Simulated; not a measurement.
# MoSe2: the cost of one run

Method: DFT PBE, scalar-relativistic, plane waves, PAW.

5 further runs of the same task are left out: 1 that didn't finish, 4 set aside as unsound or not needed.

## Step 1: The system as given

Symmetry: R3m, No. 160, trigonal system. The conventional cell has a = 3.185 Å, b = 3.185 Å, c = 22.315 Å, α = 90.00°, β = 90.00°, γ = 120.00°. Mo (site symmetry 3m) has 6 S at 2.41 Å as nearest neighbours. Around S (site symmetry 3m) lie 3 Mo at 2.41 Å.

As a file:

```xyz
3
Lattice="1.5926 0.9195 7.4383 -1.5926 0.9195 7.4383 0.0000 -1.8390 7.4383" Properties=species:S:1:pos:R:3 pbc="T T T"
Mo    0.0000    0.0000   22.3100
S     0.0000    0.0000    8.9959
S     0.0000    0.0000    5.8708
```

It goes back to an entry of the Materials Project, which need not be the stable form.

This cell was relaxed beforehand with the same method: volume 21.78 Å³/atom, gap on the mesh 1.45 eV.

## Step 2: Swap S → Se

MoSe2 starts from the relaxed positions of MoS2, with all lengths scaled by 1.054, a guess from tabulated radii. Atoms that may carry a moment start with parallel spins.

## Step 3: A first look at the start (MoSe2)

Contents of input.yaml:

```yaml
crystal:
  lattice:
    - [1.6790753567, 0.9694146092, 7.8422674758]
    - [-1.6790753567, 0.9694146092, 7.8422674758]
    - [0.0, -1.9388292183, 7.8422674758]
  atoms:
    - { symbol: Mo, position: [0.9997777379, 0.9997777379, 0.9997777379], spin: 1.0 }
    - { symbol: Se, position: [0.4031331884, 0.4031331884, 0.4031331884] }
    - { symbol: Se, position: [0.2630900737, 0.2630900737, 0.2630900737] }
basis:
  ecutwfc: 420
kpoints:
  mp_grid: { grid: [6, 6, 6] }
hamiltonian:
  xc: pbe
scf:
  occupations: { method: gaussian, width: 0.1 }
  lower_state_search: "off"
output:
  forces: true
  stress: true
  eigenvalues: true
  populations: true
magnetization:
  spin_polarized: true
```

Launch:

```bash
$ dft run input.yaml --threads 1 --pin off --max-ram 2560MiB --backend cpu --events-out ev --progress --plain --runs-dir out
```

Q: Estimate wall time and peak memory on 1 thread of Intel Xeon 6975P-C (Granite Rapids), shared host.

About 14 s, with a peak of 0.45 GiB.
